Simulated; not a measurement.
# Sensitivity of the gradients in AlN with Ca replacing Al to the input

Cell: a supercell of AlN (wurtzite type, P6_3mc) built from a COD entry, with the ions relaxed around the defect (PBE).

```xyz
48
Lattice="9.3390 0.0000 0.0000 -3.1130 5.3919 0.0000 0.0000 0.0000 9.9620" Properties=species:S:1:pos:R:3 pbc="T T T"
Ca    0.0542    1.8267   -0.1009
Al   -0.0021    1.7966    4.9734
Al   -1.5999    4.4713    0.0541
Al   -1.5757    4.4822    4.9647
Al    3.1723    1.7798    0.0165
Al    3.1327    1.8042    4.9720
Al    1.5883    4.5788    0.0001
Al    1.5749    4.5114    4.9764
Al    6.2306    1.7927    0.0063
Al    6.2182    1.8033    4.9790
Al    4.6188    4.4607   -0.0046
Al    4.6627    4.4763    4.9834
Al    1.5550    0.9006    2.5564
Al    1.6062    0.8671    7.3753
Al    0.0025    3.5948    2.5513
Al   -0.0012    3.6564    7.3798
Al    4.6725    0.9007    2.4901
Al    4.6855    0.9174    7.4734
Al    3.1019    3.5918    2.4843
Al    3.1083    3.5887    7.4674
Al    7.7812    0.8921    2.5352
Al    7.7411    0.8697    7.4432
Al    6.2090    3.5878    2.4910
Al    6.2216    3.5917    7.4682
N     0.0009    1.7979    2.1269
N     0.0083    1.8032    6.9456
N    -1.5611    4.4925    1.9345
N    -1.5896    4.4743    6.8297
N     3.1030    1.7876    1.9094
N     3.1404    1.8080    6.8534
N     1.5443    4.4950    1.8980
N     1.5851    4.5203    6.8619
N     6.2325    1.7939    1.9094
N     6.2194    1.8141    6.8603
N     4.6566    4.4889    1.8997
N     4.6663    4.4653    6.8705
N     1.5746    0.8934    4.4491
N     1.8299    0.7219    9.2440
N     0.0073    3.6153    4.4479
N    -0.0097    3.9257    9.2485
N     4.6751    0.9038    4.3757
N     4.7039    0.9540    9.3689
N     3.1081    3.5928    4.3756
N     3.0538    3.5462    9.3755
N     7.7671    0.8842    4.4428
N     7.5883    0.7664    9.2901
N     6.2147    3.5913    4.3748
N     6.2154    3.5955    9.3838
```

Atoms are numbered from 1 in the order listed; like atoms form one site, named after its first atom.

Reference run. The numbers come from a DFT calculation (PBE, plane waves and PAW, scalar-relativistic, collinear spin, 420 eV cutoff, Γ-centred 3×4×2 k-points, Fermi–Dirac smearing 0.01 eV). Start moments as typed (μB): 1 on each Ca, none on the rest.

Task: The input is changed as follows: `kpoints.mp_grid.grid`: [3, 4, 2] → [2, 3, 1]. What happens to V_zz (10²¹ V/m²) and η?

Result: 

```json
{"site": "Ca", "atom": "1", "V_zz reference": "-1.25", "η reference": "0.31", "V_zz changed": "-1.20", "η changed": "0.27"}
{"site": "Al2", "atom": "2", "V_zz reference": "1.81", "η reference": "0.08", "V_zz changed": "1.77", "η changed": "0.08"}
{"site": "Al15", "atom": "15", "V_zz reference": "-1.13", "η reference": "0.23", "V_zz changed": "-1.14", "η changed": "0.21"}
{"site": "N25", "atom": "25", "V_zz reference": "-2.03", "η reference": "0.08", "V_zz changed": "-2.02", "η changed": "0.08"}
{"site": "N26", "atom": "26", "V_zz reference": "0.57", "η reference": "0.20", "V_zz changed": "0.60", "η changed": "0.18"}
{"site": "N29", "atom": "29", "V_zz reference": "0.16", "η reference": "0.92", "V_zz changed": "0.16", "η changed": "1.00"}
{"site": "N33", "atom": "33", "V_zz reference": "-0.25", "η reference": "0.09", "V_zz changed": "-0.24", "η changed": "0.16"}
{"site": "N37", "atom": "37", "V_zz reference": "-0.77", "η reference": "0.45", "V_zz changed": "-0.79", "η changed": "0.45"}
{"site": "N39", "atom": "39", "V_zz reference": "-0.77", "η reference": "0.44", "V_zz changed": "-0.79", "η changed": "0.45"}
{"site": "N40", "atom": "40", "V_zz reference": "3.80", "η reference": "0.09", "V_zz changed": "3.83", "η changed": "0.09"}
{"site": "N45", "atom": "45", "V_zz reference": "-0.70", "η reference": "0.55", "V_zz changed": "-0.73", "η changed": "0.56"}
{"site": "N46", "atom": "46", "V_zz reference": "-2.07", "η reference": "0.03", "V_zz changed": "-2.02", "η changed": "0.03"}
```

The largest change of V_zz is on N46, from -2.07 to -2.02. In per cent, |V_zz| changes by -4 on Ca, -3 to +1 on Al, -2 to +5 on N (all sites that start above 0.5). The table leaves out 36 of the 48 sites, with |V_zz| up to 4.09; their tensors move by 0.05 at most along any direction. The statements above cover all sites. In the changed run the k-mesh is coarser than the standard one, so its values aren't converged ones.

On the reference run: The defect repeats with the cell of 48 atoms, so it feels its images: sites between two images don't show the values beside a lone defect, and zeros or small values of η there can come from the images' arrangement. Al and N carry a gradient in the pure host already, so the values there aren't the defect's effect alone. The centre was started off its lattice site, so that it could distort. With a gap of 0.6 eV on this mesh, small gradients can still move by 0.1 × 10²¹ V/m² or more as the k-mesh gets denser. The cell keeps the host's lattice, where the PBE pressure is 8 GPa. The run lost most of its start moments on Ca; a state with other moments may lie lower.

Time and hardware: of two timed runs behind this (inputs of 48 atoms), the shorter needed 27 s of wall time and the longer 3.6 min, on 4 threads of Intel Xeon 6975P-C (Granite Rapids). Launch command: `dft run input.yaml --threads 4 --pin off --max-ram 10240MiB --backend cpu --events-out ev --progress --plain --runs-dir out`. The machines were shared with other jobs. The program was a development build.
